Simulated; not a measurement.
**Sn₂Pt: what symmetry allows forces and stress to be**

```
CELL_PARAMETERS angstrom
-0.03033 3.25747 3.22362
3.26107 -0.03392 3.22721
3.22715 3.22715 0.00000
ATOMIC_POSITIONS crystal
Sn 0.24537 0.25746 0.23346
Sn 0.75463 0.74254 0.73629
Pt 0.00000 0.00000 0.03025
```

All numbers below come from DFT PBE, scalar-relativistic, plane waves, PAW.

Settings: cutoff 420 eV, Γ-centred mesh 10×10×10 on the computed 3-atom cell, Gaussian smearing of 0.10 eV; no spin polarisation.

This distorted cell has space group C2, with 2 operations.

Q: Without a calculation: in which directions can each atom feel a force?

A: A force must be left unchanged by every operation that keeps its atom in place, so it lies in the space that those operations leave fixed. Atoms that the group maps onto each other feel forces of one size.
| atom | site symmetry | operations at the site | equivalent to atom | allowed force (Cartesian) |
| --- | --- | --- | --- | --- |
| Sn1 | 1 | 1 | 1 | any direction |
| Sn2 | 1 | 1 | 1 | any direction |
| Pt3 | 2 | 2 | 3 | along (0.71, 0.71, 0.00) |

That leaves 4 independent force components of 9, tied by 1 condition that the forces sum to zero, so 3 remain. A relaxation in this cell that keeps the symmetry moves the atoms in these directions alone.

Q: And the stress tensor?

A: It must be invariant under the point group, which leaves 4 independent components: xx = yy. Further linear relations between components hold in this frame.

Q: Do the computed values obey this?

A: Yes. Forces (eV/Å):
```
Sn1  0.397  0.735  0.296
Sn2  0.735  0.397 -0.296
Pt3 -1.132 -1.132  0.000
```

Stress (GPa, compression positive, xx yy zz yz xz xy): 3.76 3.76 5.17 -0.42 0.42 2.19. The program imposes the same operations on density, forces and stress, so this confirms the analysis and is no independent test of the calculation.

Spin–orbit coupling is left out, which can shift energies with elements as heavy as these.

The PBE single point behind this (3 atoms in its input) took 66 s of wall time on one thread (processor not recorded). Command: `dft run input.yaml --threads 1 --pin off --max-ram 1331MiB --backend cpu --events-out ev --progress --plain --runs-dir out`. The program was a development build.
